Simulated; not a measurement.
# Sensitivity of the gradients in AlH3O3 to the input

Cell: a computed structure from the Materials Project (it need not be an observed phase), taken as it stands.

```
Al H O
1.0
     5.06290    0.00000    0.00000
     2.46061    4.52035    0.00000
     2.40007    1.42460    4.85104
Al H O
2 6 6
Direct
  0.32521 0.33310 0.00671
  0.67479 0.66690 0.99330
  0.49747 0.84620 0.40526
  0.50253 0.15380 0.59474
  0.15273 0.62530 0.36685
  0.84727 0.37470 0.63315
  0.89303 0.13614 0.22862
  0.10697 0.86386 0.77138
  0.56586 0.93618 0.20748
  0.43414 0.06382 0.79252
  0.31234 0.55433 0.20929
  0.68766 0.44567 0.79071
  0.91984 0.31375 0.22323
  0.08016 0.68625 0.77677
```

Sites (sets of like atoms) are named by element and the number of their first atom in this list.

Reference run. Level of theory: DFT, PBE, plane waves and PAW, scalar-relativistic, 420 eV cutoff, Γ-centred 5×5×4 k-points, Fermi–Dirac smearing 0.02 eV.

Task: The input is changed as follows: `scf.occupations.width`: 0.02 → not typed; `scf.occupations.method`: fermi_dirac → tetrahedron; `basis.ecutwfc`: not typed → 200 eV. What happens to V_zz (10²¹ V/m²) and η?

Result: 

```csv
site,atom,V_zz reference,η reference,V_zz changed,η changed
Al,1,-0.22,0.76,0.24,0.84
H3,3,4.15,0.05,3.76,0.05
H5,5,4.10,0.06,3.73,0.06
H7,7,4.10,0.03,3.70,0.04
O9,9,12.11,0.49,8.70,0.47
O11,11,13.26,0.55,9.54,0.53
O13,13,11.77,0.33,8.51,0.29
```

The largest change of V_zz along a kept axis is on O11, from 13.26 to 9.54. In per cent, |V_zz| changes by -10 to -9 on H, -28 on O (all sites that start above 0.5). On Al the largest principal value lies along another axis in the second run, so the two V_zz can't be compared directly. At these positions the changed run has forces up to 2.1 eV/Å, so its atoms aren't at their own equilibrium. Its pressure is 6 GPa, against 0 GPa in the reference run. SCF iterations: 7 and 8. New warnings: band table not solved further, cutoff below recommended, tetrahedron derivatives may miss energy slope. In the changed run the cutoff of 200 eV lies below the one recommended for these PAW files, so its values aren't converged ones.

On the reference run: The largest force is 0.7 eV/Å, so the atoms aren't at the calculated equilibrium and relaxing them would move these values.

Run times: of two timed runs behind this (inputs of 14 atoms), the shorter needed 7.2 s of wall time and the longer 23 s, on one thread of Arm Neoverse V1. Launch command: `dft run input.yaml --threads 1 --pin off --max-ram 2560MiB --backend cpu --events-out ev --progress --plain --runs-dir out`. The hosts were shared, and the program was a development build.
